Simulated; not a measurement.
**Band structure of KYS₂**

```
K Y S
1.0
     2.02234    1.16760    7.31351
    -2.02234    1.16760    7.31351
     0.00000   -2.33520    7.31351
K Y S
1 1 2
Direct
  0.50000 0.50000 0.50000
  0.00000 0.00000 0.00000
  0.73423 0.73423 0.73423
  0.26577 0.26577 0.26577
```

Atoms are numbered in the order listed.

The cell is the one relaxed in the Materials Project (mp-1006888), not relaxed further here; entries there can be hypothetical.

The calculation used an electronic-structure code, DFT, r2SCAN, all-electron LAPW, scalar-relativistic.

Settings: a Γ-centred 9×9×9 k mesh, Fermi–Dirac smearing of 0.01 eV, basis error target 1 meV/atom, no spin polarisation.

Points in fractions of the reciprocal vectors of this cell: Γ (0, 0, 0), T (0.5, 0.5, 0.5), H2 (0.816, 0.184, 0.5), H0 (0.5, -0.184, 0.184), L (0.5, 0, 0), S0 (0.342, -0.342, 0), S2 (0.658, 0, 0.342), F (0.5, 0, 0.5). The path joins them by straight lines in the order Γ–T–H2–H0–L–Γ–S0–S2–F; legs that retrace an earlier one aren't tabulated. Energies are in eV from the top of the valence band.

(1) Is there a gap, and where are the band edges?

(2) List the levels between -14 and 5.5 eV at the symmetry points.

## Answers

(1) 2.75 eV, indirect from Γ to F (0.5, 0, 0.5).

(2) 
Γ: -12.93, -12.70 (×2), -11.78, -10.72, -2.87, -1.59 (×2), -0.27, 0.00 (×2), 3.95 (×2), 4.20, 4.59
T: -13.02, -12.70 (×2), -11.42, -11.02, -2.41, -1.54 (×2), -1.06, -0.11 (×2), 4.01 (×2), 4.33, 5.46
H2: -12.93, -12.90, -12.71, -10.98, -10.97, -2.28, -2.20, -1.98, -1.23, -1.21, -1.09, 4.12, 4.78, 5.12
H0: -12.93, -12.90, -12.71, -10.98, -10.97, -2.28, -2.20, -1.98, -1.23, -1.21, -1.09, 4.12, 4.78, 5.12
L: -13.04, -12.75, -12.73, -11.07, -10.94, -2.83, -2.06, -1.37, -1.35, -1.05, -0.79, 3.19, 5.47
S0: -12.92, -12.91, -12.71, -10.98, -10.96, -2.29, -2.15, -2.02, -1.22, -1.21, -1.11, 4.15, 4.93, 4.97
S2: -12.92, -12.91, -12.71, -10.98, -10.96, -2.29, -2.15, -2.02, -1.22, -1.21, -1.11, 4.15, 4.93, 4.97
F: -13.02, -12.75, -12.73, -11.23, -10.78, -3.04, -1.94, -1.43, -1.40, -0.73, -0.71, 2.75

Timing: the run behind this (4 atoms in its input) took 96 s on one thread of Arm Neoverse V2. The command was `dft run input.yaml --threads 1 --pin off --max-ram 4096MiB --backend cpu --events-out ev --progress --plain --runs-dir out`. The host was shared, and the program was a development build.
